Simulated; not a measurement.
Input, command and steps of a relaxation.

```yaml
crystal:
  lattice:
    - [6.1150624694, 0.0, 0.0]
    - [0.0, 3.5898373336, 0.0]
    - [0.0, 0.0, 6.938263455]
  atoms:
    - { symbol: Ta, position: [0.5219600445, 0.25, 0.6762971832] }
    - { symbol: Ta, position: [0.0219600445, 0.25, 0.8237028168] }
    - { symbol: Ta, position: [0.9780399555, 0.75, 0.1762971832] }
    - { symbol: Ta, position: [0.4780399555, 0.75, 0.3237028168] }
    - { symbol: Fe, position: [0.3582439593, 0.75, 0.936824429] }
    - { symbol: Fe, position: [0.1417560407, 0.25, 0.436824429] }
    - { symbol: Fe, position: [0.8582439593, 0.75, 0.563175571] }
    - { symbol: Fe, position: [0.6417560407, 0.25, 0.063175571] }
    - { symbol: P, position: [0.777144797, 0.25, 0.3807125947] }
    - { symbol: P, position: [0.277144797, 0.25, 0.1192874053] }
    - { symbol: P, position: [0.222855203, 0.75, 0.6192874053] }
    - { symbol: P, position: [0.722855203, 0.75, 0.8807125947] }
basis:
  ecutwfc: 420
kpoints:
  mp_grid: { grid: [6, 10, 6] }
hamiltonian:
  xc: pbesol
scf:
  occupations: { method: gaussian, width: 0.1 }
output:
  forces: true
  stress: true
  eigenvalues: true
relax:
  adjacent_minimum: "off"
  f_tol: 0.005
  max_steps: 50
  cell: { stress_tol: 0.05 }
```

```bash
dft run input.yaml --threads 2 --pin off --max-ram 5120MiB --backend cpu --events-out ev --progress --plain --runs-dir out
```

Computed with an electronic-structure code, DFT PBEsol, scalar-relativistic, plane waves, PAW.

Of 7 frames 7 are shown, positions in Å and forces in eV/Å; the SCF threshold varies from step to step. Steps run on the plane waves of an earlier cell, with a Pulay correction in the pressure. The basis is chosen afresh for the last frame, the zero of the energies, and at times for earlier ones too; energy and pressure step there, also at an unchanged geometry. Spin polarisation was left out; whether the Fe atoms would carry moments isn't shown by this run.

```xyz
12
Lattice="6.1151 0.0000 0.0000 0.0000 3.5898 0.0000 0.0000 0.0000 6.9383" Properties=species:S:1:pos:R:3:forces:R:3 pbc="T T T" step=1 free_energy_over_end_meV_per_atom=9.23 pressure_GPa=-7.86
Ta    3.1918    0.8975    4.6923    0.0045    0.0000    0.0353
Ta    0.1343    0.8975    5.7151    0.0045    0.0000   -0.0353
Ta    5.9808    2.6924    1.2232   -0.0045    0.0000    0.0353
Ta    2.9232    2.6924    2.2459   -0.0045    0.0000   -0.0353
Fe    2.1907    2.6924    6.4999    0.0393    0.0000    0.0317
Fe    0.8668    0.8975    3.0308   -0.0393    0.0000    0.0317
Fe    5.2482    2.6924    3.9075    0.0393    0.0000   -0.0317
Fe    3.9244    0.8975    0.4383   -0.0393    0.0000   -0.0317
P     4.7523    0.8975    2.6415    0.0612    0.0000    0.0313
P     1.6948    0.8975    0.8276    0.0612    0.0000   -0.0313
P     1.3628    2.6924    4.2968   -0.0612    0.0000   -0.0313
P     4.4203    2.6924    6.1106   -0.0612    0.0000    0.0313
12
Lattice="6.0182 0.0000 0.0000 0.0000 3.5558 0.0000 0.0000 0.0000 6.8753" Properties=species:S:1:pos:R:3:forces:R:3 pbc="T T T" step=2 free_energy_over_end_meV_per_atom=1.12 pressure_GPa=1.57
Ta    3.1460    0.8890    4.6544   -0.0120    0.0000    0.0114
Ta    0.1369    0.8890    5.6586   -0.0120    0.0000   -0.0114
Ta    5.8813    2.6669    1.2167    0.0120    0.0000    0.0114
Ta    2.8722    2.6669    2.2209    0.0120    0.0000   -0.0114
Fe    2.1500    2.6669    6.4423    0.1363    0.0000    0.0236
Fe    0.8591    0.8890    3.0046   -0.1363    0.0000    0.0236
Fe    5.1591    2.6669    3.8707    0.1363    0.0000   -0.0236
Fe    3.8682    0.8890    0.4330   -0.1363    0.0000   -0.0236
P     4.6660    0.8890    2.6153    0.1999    0.0000    0.0535
P     1.6570    0.8890    0.8223    0.1999    0.0000   -0.0535
P     1.3521    2.6669    4.2600   -0.1999    0.0000   -0.0535
P     4.3612    2.6669    6.0529   -0.1999    0.0000    0.0535
12
Lattice="6.0701 0.0000 0.0000 0.0000 3.5539 0.0000 0.0000 0.0000 6.8574" Properties=species:S:1:pos:R:3:forces:R:3 pbc="T T T" step=3 free_energy_over_end_meV_per_atom=0.07 pressure_GPa=0.02
Ta    3.1660    0.8885    4.6335    0.0137    0.0000    0.1143
Ta    0.1310    0.8885    5.6526    0.0137    0.0000   -0.1143
Ta    5.9392    2.6654    1.2048   -0.0137    0.0000    0.1143
Ta    2.9041    2.6654    2.2239   -0.0137    0.0000   -0.1143
Fe    2.1764    2.6654    6.4240   -0.0155    0.0000    0.0287
Fe    0.8587    0.8885    2.9953    0.0155    0.0000    0.0287
Fe    5.2115    2.6654    3.8620   -0.0155    0.0000   -0.0287
Fe    3.8938    0.8885    0.4333    0.0155    0.0000   -0.0287
P     4.7179    0.8885    2.6084    0.0599    0.0000    0.0290
P     1.6828    0.8885    0.8203    0.0599    0.0000   -0.0290
P     1.3522    2.6654    4.2490   -0.0599    0.0000   -0.0290
P     4.3873    2.6654    6.0370   -0.0599    0.0000    0.0290
12
Lattice="6.0605 0.0000 0.0000 0.0000 3.5570 0.0000 0.0000 0.0000 6.8677" Properties=species:S:1:pos:R:3:forces:R:3 pbc="T T T" step=4 free_energy_over_end_meV_per_atom=-0.13 pressure_GPa=-0.21
Ta    3.1618    0.8892    4.6469    0.0034    0.0000   -0.0103
Ta    0.1315    0.8892    5.6546    0.0034    0.0000    0.0103
Ta    5.9290    2.6677    1.2131   -0.0034    0.0000   -0.0103
Ta    2.8987    2.6677    2.2208   -0.0034    0.0000    0.0103
Fe    2.1708    2.6677    6.4338    0.0164    0.0000    0.0196
Fe    0.8595    0.8892    3.0000   -0.0164    0.0000    0.0196
Fe    5.2010    2.6677    3.8677    0.0164    0.0000   -0.0196
Fe    3.8897    0.8892    0.4338   -0.0164    0.0000   -0.0196
P     4.7103    0.8892    2.6146    0.0252    0.0000    0.0349
P     1.6800    0.8892    0.8193    0.0252    0.0000   -0.0349
P     1.3502    2.6677    4.2531   -0.0252    0.0000   -0.0349
P     4.3805    2.6677    6.0484   -0.0252    0.0000    0.0349
12
Lattice="6.0572 0.0000 0.0000 0.0000 3.5575 0.0000 0.0000 0.0000 6.8659" Properties=species:S:1:pos:R:3:forces:R:3 pbc="T T T" step=5 free_energy_over_end_meV_per_atom=-0.16 pressure_GPa=-0.01
Ta    3.1596    0.8894    4.6456   -0.0002    0.0000   -0.0026
Ta    0.1310    0.8894    5.6532   -0.0002    0.0000    0.0026
Ta    5.9262    2.6682    1.2127    0.0002    0.0000   -0.0026
Ta    2.8976    2.6682    2.2203    0.0002    0.0000    0.0026
Fe    2.1705    2.6682    6.4328   -0.0083    0.0000   -0.0006
Fe    0.8581    0.8894    2.9998    0.0083    0.0000   -0.0006
Fe    5.1991    2.6682    3.8661   -0.0083    0.0000    0.0006
Fe    3.8867    0.8894    0.4331    0.0083    0.0000    0.0006
P     4.7091    0.8894    2.6157    0.0000    0.0000    0.0059
P     1.6805    0.8894    0.8173    0.0000    0.0000   -0.0059
P     1.3481    2.6682    4.2502    0.0000    0.0000   -0.0059
P     4.3767    2.6682    6.0487    0.0000    0.0000    0.0059
12
Lattice="6.0576 0.0000 0.0000 0.0000 3.5568 0.0000 0.0000 0.0000 6.8661" Properties=species:S:1:pos:R:3:forces:R:3 pbc="T T T" step=6 free_energy_over_end_meV_per_atom=-0.16 pressure_GPa=0.01
Ta    3.1597    0.8892    4.6458    0.0006    0.0000   -0.0022
Ta    0.1309    0.8892    5.6534    0.0006    0.0000    0.0022
Ta    5.9267    2.6676    1.2127   -0.0006    0.0000   -0.0022
Ta    2.8979    2.6676    2.2203   -0.0006    0.0000    0.0022
Fe    2.1699    2.6676    6.4328    0.0048    0.0000   -0.0005
Fe    0.8589    0.8892    2.9998   -0.0048    0.0000   -0.0005
Fe    5.1987    2.6676    3.8663    0.0048    0.0000    0.0005
Fe    3.8877    0.8892    0.4333   -0.0048    0.0000    0.0005
P     4.7096    0.8892    2.6164   -0.0002    0.0000   -0.0014
P     1.6808    0.8892    0.8167   -0.0002    0.0000    0.0014
P     1.3480    2.6676    4.2497    0.0002    0.0000    0.0014
P     4.3768    2.6676    6.0494    0.0002    0.0000   -0.0014
12
Lattice="6.0576 0.0000 0.0000 0.0000 3.5568 0.0000 0.0000 0.0000 6.8661" Properties=species:S:1:pos:R:3:forces:R:3 pbc="T T T" step=7 free_energy_over_end_meV_per_atom=0.00 pressure_GPa=0.00
Ta    3.1597    0.8892    4.6458    0.0006    0.0000   -0.0022
Ta    0.1309    0.8892    5.6534    0.0006    0.0000    0.0022
Ta    5.9267    2.6676    1.2127   -0.0006    0.0000   -0.0022
Ta    2.8979    2.6676    2.2203   -0.0006    0.0000    0.0022
Fe    2.1699    2.6676    6.4328    0.0047    0.0000   -0.0007
Fe    0.8589    0.8892    2.9998   -0.0047    0.0000   -0.0007
Fe    5.1987    2.6676    3.8663    0.0047    0.0000    0.0007
Fe    3.8877    0.8892    0.4333   -0.0047    0.0000    0.0007
P     4.7096    0.8892    2.6164   -0.0004    0.0000   -0.0015
P     1.6808    0.8892    0.8167   -0.0004    0.0000    0.0015
P     1.3480    2.6676    4.2497    0.0004    0.0000    0.0015
P     4.3768    2.6676    6.0494    0.0004    0.0000   -0.0015
```

The run took 4.6 min on 2 threads of Arm Neoverse V2, on a shared host, peak memory 1.1 GiB.

Spin–orbit coupling is left out, which can shift energies with elements as heavy as these.